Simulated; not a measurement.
# InNi3N (Pm-3m): a series of runs

The runs below take InNi3N through band structure, with r2SCAN, r2SCAN+U.

Everything below comes from runs of the program. Logs are shortened: lines on timing, memory, paths and dates and some standing lists are left out, and cuts for length are marked.

## 1. The crystal as given

Symmetry: Pm-3m, No. 221, cubic system. The conventional cell has a = 3.840 Å, b = 3.840 Å, c = 3.840 Å, α = 90.00°, β = 90.00°, γ = 90.00°. Around In (site symmetry m-3m) lie 12 Ni at 2.72 Å. Ni (site symmetry 4/mmm) has 2 N at 1.92 Å as nearest neighbours. Around N (site symmetry m-3m) lie 6 Ni at 1.92 Å.

The cell comes from a database or a generator and needn't be the stable form of this composition.

## 2. Band structure, r2SCAN, collinear spin, ferromagnetic start

File input.yaml:

```yaml
crystal:
  lattice:
    - [3.83985571, 0.0, 0.0]
    - [0.0, 3.83985571, 0.0]
    - [0.0, 0.0, 3.83985571]
  atoms:
    - { symbol: In, position: [0.0, 0.0, 0.0] }
    - { symbol: Ni, position: [0.0, 0.5, 0.5], spin: 1.0 }
    - { symbol: Ni, position: [0.5, 0.0, 0.5], spin: 1.0 }
    - { symbol: Ni, position: [0.5, 0.5, 0.0], spin: 1.0 }
    - { symbol: "N", position: [0.5, 0.5, 0.5] }
hamiltonian:
  xc: r2scan
  pseudopotentials: { kind: paw }
magnetization:
  spin_polarized: true
kpoints:
  mp_grid: { grid: [7, 7, 7] }
  band_path:
    path:
      - [[0.0, 0.0, 0.0], [0.0, 0.5, 0.0], [0.5, 0.5, 0.0], [0.0, 0.0, 0.0], [0.5, 0.5, 0.5], [0.0, 0.5, 0.0]]
      - [[0.5, 0.5, 0.0], [0.5, 0.5, 0.5]]
    npoints: 14
scf:
  occupations: { method: fermi_dirac, width: 0.05 }
  n_extra_bands: 12
output:
  forces: true
  stress: true
  eigenvalues: true
  fatbands: true
```

Potentials or basis: built-in PAW.

The run is started by

```console
$ dft run input.yaml --threads 2 --pin off --max-ram 5632MiB --backend cpu --events-out ev --progress --plain --runs-dir out
```

The program printed:

```text
Warning: RAYON_NUM_THREADS=2 ignored (pool sized by the plan → 2); use --threads N
scf.n_extra_bands = 12 over 36 filled bands (N_el = 72.0): the run solves 48 bands
Engine: dft, aarch64-unknown-linux-gnu
Pseudopotentials: kind: paw
Pseudopotential: In, paw, valence charge 13, recommended cutoff 500 eV (meta_gga), In.paw
Pseudopotential: Ni, paw, valence charge 18, recommended cutoff 500 eV (meta_gga), Ni.paw
Pseudopotential: N, paw, valence charge 5, recommended cutoff 500 eV (meta_gga), N.paw
Functional definition: r2SCAN
  parameter k0 = 0.174
  parameter k1 = 0.065
  parameter a1 = 4.9479
  exchange = r2scan_x(k0 = k0, k1 = k1, a1 = a1)
  correlation = r2scan_c
Crystal: 5 atoms, lattice volume = 56.617 Å³
Basis set: ecut = 500 eV, 1419 PW (Γ), exchange–correlation on 120×120×120 points (64 copies of the dense FFT grid, shifted against one another)
Bands: 48, of which v1, the nominal top of the filled ones, is band 36 counted from 1 (35 counted from 0)
Symmetry: 48 space group operations
Space group: Pm-3m (ITA 221), of the structure as read, at distance tolerance 3.8e-5 Å
Magnetic group: BNS 221.92 (UNI 1594), of the structure as read, at distance tolerance 3.8e-5 Å
k-points: 20 of 343
Non-local potential: In, projectors of the file, l = 0: 2, l = 1: 2, l = 2: 2, l = 3: 2
Non-local potential: Ni, projectors of the file, l = 0: 3, l = 1: 2, l = 2: 3, l = 3: 1
Non-local potential: N, projectors of the file, l = 0: 2, l = 1: 2, l = 2: 1
PAW form: soft (Blöchl's): semilocal exchange-correlation on the pseudo side does not see the compensation charge
PAW frozen core: In, regenerated for the run's functional (the file was generated under x = pbe(κ = 0.804, μ = 0.2195149727645171), c = pbe(β = 0.06672455060314922))
PAW frozen core: Ni, regenerated for the run's functional (the file was generated under x = pbe(κ = 0.804, μ = 0.2195149727645171), c = pbe(β = 0.06672455060314922))
PAW frozen core: N, regenerated for the run's functional (the file was generated under x = pbe(κ = 0.804, μ = 0.2195149727645171), c = pbe(β = 0.06672455060314922))
PAW one-centre angular grid: In, 590 points (default); XC on 289 of its mesh's 2783 points in the sphere
PAW one-centre angular grid: Ni, 590 points (default); XC on 160 Gauss nodes
PAW one-centre angular grid: N, 302 points (default); XC on 160 Gauss nodes
Initial density: superposition of atomic densities (chi_scale 0.1, normalization cell, long waves kept (reshape's long-wave potential 0.01 eV rms))
Starting moments: Σ|m| = 3 μB on 3 of 5 sites
Initial wavefunctions: pseudopotential atomic-orbital guess
Functional: x = r2scan, c = r2scan; τ floored in thin density (d = 2e-4 eV/Å³)
SCF iter   1: F=—  HF=-23524.967680 eV  |F-HF|=—  |Δ(HF+E_count)|=         —  Δρ=8.47e-2 (↑3.42e-2 ↓8.47e-2)  dr2=3.45e0  dr2_τ=4.39e-2  dr2_m=5.67e-1  M=1.605 μB ∫|m|=2.014 μB  β_m=0.65  ethr=3.10e-3  ⟨swp⟩=6.1  Hψ=7015  notcnv=0  defer=5
Mixer restart at iter 1: flushing history
preconditioner: auto → Kerker (q_TF=auto, 2.840 Å⁻¹)  [metal: Δε(μ)=0.003 eV  Ē_g=13.504 eV  σ=0.050 eV  W_gap=0.02  n_scr=26 (ndim 8)  ℏωp=34.2 eV  f_vac=0.000  D(μ)=4.81/eV (n_scr^D=56)]
spin=Collinear: Kerker preconditioning applied to the charge; magnetization (m = ρ↑ − ρ↓) channel mixes plain (no charge-response kernel on spin).
SCF iter   2: F=—  HF=-23528.566164 eV  |F-HF|=—  |Δ(HF+E_count)|=    3.60e0  Δρ=5.58e-2 (↑2.63e-2 ↓5.58e-2)  dr2=1.69e0  dr2_τ=1.13e-2  dr2_m=2.76e-1  M=1.295 μB ∫|m|=1.755 μB  β_m=0.82  ethr=3.10e-3  ⟨swp⟩=2.7  Hψ=2999  notcnv=0  defer=141  κ⁻¹=1.0e0(r=1)
SCF iter   3: F=—  HF=-23532.280344 eV  |F-HF|=—  |Δ(HF+E_count)|=    3.71e0  Δρ=2.31e-2 (↑1.16e-2 ↓2.31e-2)  dr2=6.85e-1  dr2_τ=1.97e-3  dr2_m=4.19e-2  M=0.626 μB ∫|m|=1.139 μB  β_m=0.30  ethr=2.34e-3  ⟨swp⟩=3.0  Hψ=3221  notcnv=0  defer=141  κ⁻¹=6.3e-2(r=2)
SCF iter   4: F=—  HF=-23532.797415 eV  |F-HF|=—  |Δ(HF+E_count)|=   5.17e-1  Δρ=1.30e-2 (↑1.05e-2 ↓1.30e-2)  dr2=3.42e-1  dr2_τ=6.77e-4  dr2_m=1.83e-2  M=0.287 μB ∫|m|=0.791 μB  β_m=0.30  ethr=9.52e-4  ⟨swp⟩=2.5  Hψ=2822  notcnv=0  defer=162  κ⁻¹=1.1e-2(r=3)
SCF iter   5: F=—  HF=-23533.105381 eV  |F-HF|=—  |Δ(HF+E_count)|=   3.08e-1  Δρ=1.26e-2 (↑1.26e-2 ↓1.12e-2)  dr2=5.99e-2  dr2_τ=5.69e-4  dr2_m=6.34e-2  M=0.147 μB ∫|m|=0.433 μB  β_m=0.48  ethr=4.75e-4  ⟨swp⟩=3.0  Hψ=3888  notcnv=0  defer=162  κ⁻¹=2.4e-3(r=4)
SCF iter   6: F=—  HF=-23533.043696 eV  |F-HF|=—  |Δ(HF+E_count)|=         —  Δρ=1.26e-2 (↑1.26e-2 ↓8.86e-3)  dr2=1.18e-1  dr2_τ=4.18e-4  dr2_m=7.74e-3  M=0.023 μB ∫|m|=0.152 μB  β_m=0.30  ethr=8.32e-5  ⟨swp⟩=2.9  Hψ=3296  notcnv=0  defer=164
Mixer restart at iter 6: flushing history
SCF iter   7: F=—  HF=-23533.120476 eV  |F-HF|=—  |Δ(HF+E_count)|=   7.68e-2  Δρ=9.13e-3 (↑9.13e-3 ↓5.72e-3)  dr2=5.91e-2  dr2_τ=4.72e-4  dr2_m=5.28e-3  M=0.022 μB ∫|m|=0.127 μB  β_m=1.00  ethr=8.32e-5  ⟨swp⟩=2.1  Hψ=2610  notcnv=0  defer=162  κ⁻¹=1.0e0(r=1)
SCF iter   8: F=—  HF=-23533.199630 eV  |F-HF|=—  |Δ(HF+E_count)|=   7.92e-2  Δρ=2.79e-3 (↑2.79e-3 ↓1.65e-3)  dr2=9.69e-3  dr2_τ=2.59e-5  dr2_m=2.74e-4  M=0.018 μB ∫|m|=0.041 μB  β_m=0.52  ethr=8.21e-5  ⟨swp⟩=2.4  Hψ=3032  notcnv=0  defer=158  κ⁻¹=2.6e-2(r=2)
SCF iter   9: F=—  HF=-23533.198773 eV  |F-HF|=—  |Δ(HF+E_count)|=   8.57e-4  Δρ=1.78e-3 (↑1.78e-3 ↓1.39e-3)  dr2=4.00e-3  dr2_τ=1.91e-5  dr2_m=2.37e-4  M=0.014 μB ∫|m|=0.027 μB  β_m=0.30  ethr=1.35e-5  ⟨swp⟩=1.6  Hψ=2394  notcnv=0  defer=158  κ⁻¹=3.3e-3(r=3)
SCF iter  10: F=—  HF=-23533.199725 eV  |F-HF|=—  |Δ(HF+E_count)|=   9.51e-4  Δρ=1.80e-3 (↑6.10e-4 ↓1.80e-3)  dr2=8.56e-4  dr2_τ=6.44e-6  dr2_m=4.23e-4  M=0.003 μB ∫|m|=0.018 μB  β_m=0.30  ethr=5.56e-6  ⟨swp⟩=2.0  Hψ=3500  notcnv=0  defer=158  κ⁻¹=3.3e-4(r=4)
SCF iter  11: F=—  HF=-23533.200728 eV  |F-HF|=—  |Δ(HF+E_count)|=   1.00e-3  Δρ=4.37e-4 (↑1.92e-4 ↓4.37e-4)  dr2=6.17e-5  dr2_τ=1.75e-6  dr2_m=2.06e-5  M=0.005 μB ∫|m|=0.012 μB  β_m=0.30  ethr=1.19e-6  ⟨swp⟩=2.0  Hψ=3417  notcnv=0  defer=158  κ⁻¹=9.8e-5(r=5)
SCF iter  12: F=—  HF=-23533.200738 eV  |F-HF|=—  |Δ(HF+E_count)|=   1.04e-5  Δρ=1.55e-4 (↑1.27e-4 ↓1.55e-4)  dr2=1.72e-5  dr2_τ=2.06e-7  dr2_m=1.29e-6  M=0.004 μB ∫|m|=0.007 μB  β_m=0.67  ethr=8.57e-8  ⟨swp⟩=2.3  Hψ=3213  notcnv=0  defer=158  κ⁻¹=9.8e-5(r=6)
SCF iter  13: F=—  HF=-23533.200839 eV  |F-HF|=—  |Δ(HF+E_count)|=   1.01e-4  Δρ=1.09e-4 (↑1.04e-4 ↓1.09e-4)  dr2=1.19e-5  dr2_τ=7.33e-8  dr2_m=1.77e-7  M=0.002 μB ∫|m|=0.003 μB  β_m=0.37  ethr=2.38e-8  ⟨swp⟩=2.0  Hψ=3364  notcnv=0  defer=158  κ⁻¹=2.5e-5(r=7)
SCF iter  14: F=—  HF=-23533.200864 eV  |F-HF|=—  |Δ(HF+E_count)|=   2.57e-5  Δρ=3.18e-5 (↑3.04e-5 ↓3.18e-5)  dr2=5.29e-7  dr2_τ=6.69e-9  dr2_m=1.56e-7  M=0.000 μB ∫|m|=0.000 μB  β_m=0.30  ethr=1.66e-8  ⟨swp⟩=2.0  Hψ=3216  notcnv=0  defer=158  κ⁻¹=1.2e-6(r=8)
SCF iter  15: F=—  HF=-23533.200867 eV  |F-HF|=—  |Δ(HF+E_count)|=   2.83e-6  Δρ=1.64e-5 (↑1.26e-5 ↓1.64e-5)  dr2=1.77e-7  dr2_τ=2.70e-9  dr2_m=1.29e-8  M=-0.000 μB ∫|m|=0.000 μB  β_m=0.51  ethr=7.34e-10  ⟨swp⟩=2.4  Hψ=3388  notcnv=0  defer=158  κ⁻¹=2.4e-6(r=8)
SCF iter  16: F=—  HF=-23533.200867 eV  |F-HF|=—  |Δ(HF+E_count)|=   2.52e-7  Δρ=1.21e-5 (↑9.05e-6 ↓1.21e-5)  dr2=1.15e-7  dr2_τ=3.95e-10  dr2_m=5.34e-9  M=-0.000 μB ∫|m|=0.000 μB  β_m=0.37  ethr=2.45e-10  ⟨swp⟩=2.0  Hψ=2984  notcnv=0  defer=158  κ⁻¹=5.7e-7(r=8)
SCF iter  17: F=—  HF=-23533.200867 eV  |F-HF|=—  |Δ(HF+E_count)|=   1.39e-8  Δρ=5.48e-6 (↑5.48e-6 ↓4.78e-6)  dr2=2.98e-8  dr2_τ=1.31e-10  dr2_m=1.26e-9  M=-0.000 μB ∫|m|=0.000 μB  β_m=0.61  ethr=1.60e-10  ⟨swp⟩=2.0  Hψ=2780  notcnv=0  defer=158  κ⁻¹=2.9e-7(r=8)
SCF iter  18: F=—  HF=-23533.200867 eV  |F-HF|=—  |Δ(HF+E_count)|=   6.19e-8  Δρ=1.52e-6 (↑1.52e-6 ↓9.55e-7)  dr2=1.74e-9  dr2_τ=1.69e-11  dr2_m=1.55e-10  M=-0.000 μB ∫|m|=0.000 μB  β_m=1.00  ethr=4.14e-11  ⟨swp⟩=2.0  Hψ=2784  notcnv=0  defer=158  κ⁻¹=2.2e-7(r=8)
SCF iter  19: F=—  HF=-23533.200867 eV  |F-HF|=—  |Δ(HF+E_count)|=   7.35e-9  Δρ=1.72e-6 (↑8.86e-7 ↓1.72e-6)  dr2=2.62e-9  dr2_τ=6.71e-12  dr2_m=1.40e-10  M=-0.000 μB ∫|m|=0.000 μB  β_m=0.30  ethr=2.42e-12  ⟨swp⟩=8.5  Hψ=8587  notcnv=0  κ⁻¹=4.7e-6(r=8)
SCF iter  20: F=-23533.200867 eV  HF=-23533.200867 eV  |F-HF|=5.20e-10  |Δ(HF+E_count)|=   2.78e-9  Δρ=8.81e-7 (↑8.45e-7 ↓8.81e-7)  dr2=1.08e-9  dr2_τ=2.03e-12  dr2_m=2.53e-11  M=-0.000 μB ∫|m|=0.000 μB  ethr=2.42e-12  ⟨swp⟩=3.0  Hψ=4288  notcnv=0
SCF 1 converged in 20 iterations: F = -23533.200867 eV  dr2 = 1.08e-9
WARN: the starting moments were not kept: the SCF closed with an absolute magnetisation of 2.3e-5 μB, where they sum to 3 μB in size (3 sites). That is at most 0.1 of that sum. Measured as dr2_m measures the in/out step, that magnetisation stands 2.5e-10 eV from none, at or under the dr2_threshold of 1.0e-7 eV: it is no larger than a step whose dr2_m would equal this threshold. The system may hold no moment; this SCF shows only that its start led to no more than that. To try another start: raise the starting moments (crystal.atoms[].spin, magnetization.per_species, magnetization.initial_magnetization, or on a non-collinear deck that types none of these the spinor_matrix: blocks that start its atoms; where the total moment is fixed, keep their sum and leave initial_magnetization as it is; typed ones take the place of any that the run laid by itself, positive ones on a crystal's lanthanoids without a Hubbard term where scf.initial_density.shell_occupations: [] is typed) or, if the notice of its spin-set hold's release reads "site moments contracting" or "site moments show no strong build", lengthen the hold (scf.mixing.spin_hold: { on: { confirm: 4 } }). Each may lead to a state that holds a moment. A second SCF, from the converged charge density, with the starting moments and any scf.initial_density.shell_occupations laid on it anew, would have followed, and was not run: the deck does not ask for one (magnetization.retry_lost_moments is false, the default). To let it run, set magnetization.retry_lost_moments: true and run the deck again, where that key's refused combinations let it; where memory then withholds it, that run's warning says so.
this state was not tested for a lower state beside it, because the mixer in use, unlike msr1, does not test its closes by its own steps (another_mixer; see scf.mixing.algorithm and scf.lower_state_search)
NSCF: frozen V_eff on 86 k-points
SCF converged after 20 iterations
Magnetization: -0.0000 μB (36.0000 up, 36.0000 down)
Absolute magnetization: 0.0000 μB (∫|ρ↑−ρ↓|, with the PAW one-centre terms)
Spin contamination: 0.0000 ħ² per cell (⟨S²⟩ above its minimum at these occupations)
Per-site moments (μB) at R_I (Å): [(5.192159229623681e-7, 1.1200150546690402), (-4.699308309765718e-6, 0.7919702401875001), (-4.699308309997435e-6, 0.7919702401875001), (-4.699308309825057e-6, 0.7919702401875001), (-2.338440896429462e-6, 0.7919702401875001)]
Free energy (F): -23533.200867 eV
Harris-Foulkes:  -23533.200867 eV  (|F-HF|=5.20e-10)
Internal energy: -23533.186228 eV  (E = F + TS)
E sigma→0 (E₀):  -23533.193548 eV
Entropy (-TS):   -0.014639 eV (-2.928 meV/atom)
Fermi energy:    17.161498 eV
--- Per-component energies (eV) ---
  E_band       = -898.809026
  E_kinetic    = 1229.355824
  E_local      = -12475.763105  (includes V_loc(G=0)·N_el)
  E_nonlocal   = 2354.455696
  E_hartree    = 5271.449179
  E_xc         = -496.339591
  E_vxc        = -540.595140  (∫ρ·V_xc dr)
  E_paw        = -9263.825344  (= ΣΔE_a)
  E_vpaw       = -2046.812388  (= ΣTr[D̂ρ^β])
  E_aug_tail   = 0.000757  (compensation charges beyond the density's cutoff)
  E_vtau       = 37.655409  (kinetic-family band-sum trace: ∫τ·v_τ [+ j·A + Jᵃ·Aᵃ] dr)
  E_ewald      = -10152.555420
  E_core_change = 0.035775  (= ΣΔE_core)
  E_smearing   = -0.014639  (= −TS)
  E_closure    = 0.000000  (closes the sum)
  Σ components = -23533.200867   (vs F -23533.200867, Δ=0.00e0)
--- Forces (eV/Å), atoms counted from 1 ---
  atom   1  In    -0.00000000     0.00000000     0.00000000
  atom   2  Ni     0.00000000    -0.00000000    -0.00000000
  atom   3  Ni     0.00000000    -0.00000000     0.00000000
  atom   4  Ni     0.00000000    -0.00000000    -0.00000000
  atom   5  N      0.00000000    -0.00000000    -0.00000000
  max |Σ_I F_I| component: 1.06e-28 eV/Å
--- Stress (GPa, compression-positive) ---
       -0.354858      -0.000000       0.000000
        0.000000      -0.354858       0.000000
        0.000000       0.000000      -0.354858
  P = ⅓ Tr σ = -0.3549 GPa (-3.549 kbar)
--- Band table (eV; the first three rows and the last of 40) ---
  k-point 0 ↑: bands = ["-89.8166", "-89.8059", "-89.8059", "-49.0764", "-49.0764", "-49.0764", "-48.6097", "-48.6097", "-48.6097", "-48.6034", "-48.6034", "-48.6034", "-0.9510", "1.5750", "1.5750", "1.6778", "1.6778", "1.6778", "7.8051", "11.7265", "11.7265", "11.7265", "13.6647", "13.6647", "13.6647", "13.9609", "13.9609", "15.5421", "15.5421", "15.5707", "15.5707", "15.5707", "16.1326", "16.1326", "16.1326", "16.3570", "18.2106", "19.6882", "19.6882", "19.6882", "22.3983", "22.3983", "26.9125", "27.7899", "27.7899", "27.7899", "32.0036", "32.0036"]
  k-point 1 ↑: bands = ["-89.8162", "-89.8064", "-89.8059", "-49.0762", "-49.0762", "-49.0761", "-48.6102", "-48.6095", "-48.6095", "-48.6038", "-48.6038", "-48.6035", "-0.8693", "1.5805", "1.6018", "1.6747", "1.6747", "1.6797", "7.8800", "11.2732", "11.6503", "11.6503", "13.6824", "13.7281", "13.7281", "13.8379", "14.0707", "15.5022", "15.5022", "15.5194", "15.5379", "15.5418", "16.1328", "16.1528", "16.1528", "16.2851", "18.3142", "19.0707", "19.9635", "19.9635", "22.4690", "23.4162", "26.8887", "27.2536", "27.2536", "27.6805", "31.7082", "31.7082"]
  k-point 2 ↑: bands = ["-89.8149", "-89.8076", "-89.8059", "-49.0758", "-49.0758", "-49.0755", "-48.6114", "-48.6089", "-48.6089", "-48.6049", "-48.6049", "-48.6037", "-0.6743", "1.5927", "1.6618", "1.6677", "1.6677", "1.6838", "7.9595", "10.7333", "11.5031", "11.5031", "13.1760", "13.7243", "13.8089", "13.8089", "14.3658", "15.2581", "15.4111", "15.4111", "15.4748", "15.5181", "16.0860", "16.1332", "16.2157", "16.2157", "18.5488", "18.6238", "20.5872", "20.5872", "22.7091", "25.1240", "25.3515", "26.2659", "26.2659", "29.6306", "30.7571", "31.2766"]
  k-point 19 ↓: bands = ["-89.8098", "-89.8093", "-89.8093", "-49.1296", "-49.0473", "-49.0473", "-48.6320", "-48.6317", "-48.6317", "-48.5841", "-48.5841", "-48.5838", "0.3192", "1.5801", "1.5801", "1.6060", "1.7942", "1.7942", "9.1938", "9.2542", "9.2542", "10.8682", "13.7490", "14.0237", "14.0237", "14.7395", "14.7395", "14.8206", "14.8206", "14.8288", "14.9634", "15.8331", "15.8331", "16.1667", "16.3103", "16.3103", "17.8680", "17.8680", "17.9969", "19.1672", "24.2674", "24.9479", "24.9479", "27.6429", "33.1945", "33.1945", "34.0967", "34.2736"]
```

It took 34 s on 2 threads of Arm Neoverse V2, shared host; peak memory 0.59 GiB.

Results:

```yaml
Free_energy: -23533.2009 eV
Pressure: -0.4 GPa
Band_gap_on_the_k_mesh: none (metal or under the smearing width)
Net_moment: 0.00 μB per cell
Absolute_moment: 0.00 μB per cell
```

Levels at the corners of the path, in eV from the Fermi level:
Spin up:
```csv
point,band 34,band 35,band 36,band 37,band 38,band 39
Γ,-1.03,-1.03,-0.80,1.05,2.53,2.53
X,-1.03,-0.86,-0.86,1.26,1.68,4.04
M,-0.95,-0.60,-0.60,-0.19,3.37,3.47
Γ,-1.03,-1.03,-0.80,1.05,2.53,2.53
R,-1.00,-1.00,-1.00,0.63,0.63,0.63
X,-1.03,-0.86,-0.86,1.26,1.68,4.04
M,-0.95,-0.60,-0.60,-0.19,3.37,3.47
R,-1.00,-1.00,-1.00,0.63,0.63,0.63
```
Spin down:
```csv
point,band 32,band 33,band 34,band 35,band 36,band 37,band 38,band 39,band 40,band 41
Γ,-1.59,-1.03,-1.03,-1.03,-0.80,1.05,2.53,2.53,2.53,5.24
X,-1.73,-1.33,-1.03,-0.86,-0.86,1.26,1.68,4.04,4.04,6.31
M,-1.71,-1.39,-0.95,-0.60,-0.60,-0.19,3.37,3.47,3.47,6.92
Γ,-1.59,-1.03,-1.03,-1.03,-0.80,1.05,2.53,2.53,2.53,5.24
R,-1.35,-1.35,-1.00,-1.00,-1.00,0.63,0.63,0.63,1.55,7.97
X,-1.73,-1.33,-1.03,-0.86,-0.86,1.26,1.68,4.04,4.04,6.31
M,-1.71,-1.39,-0.95,-0.60,-0.60,-0.19,3.37,3.47,3.47,6.92
R,-1.35,-1.35,-1.00,-1.00,-1.00,0.63,0.63,0.63,1.55,7.97
```

Caveat: the magnetic or orbital state may not be the lowest; spin-orbit coupling is left out, which moves the levels of the heavy elements; the PAW data sets come from PBE, with cores solved anew for the run's functional, which leaves a small shift of forces and pressure; the starting moments weren't kept. With open d or f shells a metallic result of r2SCAN can be an artefact of self-interaction; +U or a hybrid may open a gap.

[end of part 1 of 2]
